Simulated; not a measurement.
**Notes on NaScO2**

```
Na Sc O
1.0
     3.21598    0.00000    0.00000
    -1.60799    2.78512    0.00000
     0.00000   -1.85675    5.50895
Na Sc O
1 1 2
Direct
  0.50000 0.00000 0.50000
  0.00000 0.00000 0.00000
  0.26200 0.52400 0.78600
  0.73800 0.47600 0.21400
```

Single point with r2SCAN, no spin polarisation. Cutoff 500 eV, PAW datasets, 10×10×10 Γ-centred k mesh, fermi-dirac filling (width 0.1 eV).

Question: Is the cell too large or too small?

Answer: The pressure is -9.7 GPa (compression positive), so with the atoms held at these fractions the cell would first shrink; the forces are large, so a full relaxation may end otherwise.

Question: Describe some of the short contacts.

Answer: Sc–O at 2.20 Å: least valence density 0.41 e/Å³ and ELF 0.14 there. Na–O at 2.44 Å: least valence density 0.12 e/Å³ and ELF 0.02 there, a closed-shell (ionic or weak) contact. These are pseudo-fields; inside the PAW spheres they differ from the all-electron ones.

Question: Where is the largest force?

Answer: The largest is on O3 (and as large on other atoms): 1.23 eV/Å, components (0.00, 0.00, 1.23). It makes 58° with the line to a nearest neighbour, Sc2 at 2.20 Å.

Question: Is there a gap, and of what kind?

Answer: The gap is 4.17 eV, indirect (the least direct gap found is 4.84 eV). A semilocal functional usually gives too small a gap.

Question: How is the charge shared?

Answer: Bader charges in e: Na +0.87, Sc +2.06, O -1.46. In the mean Sc gives up most and O takes most.

Origin: a database entry at a rescaled volume.

Time and hardware: the run behind this (4 atoms in its input) needed 36 s on one thread (processor not recorded). The program was a development build.
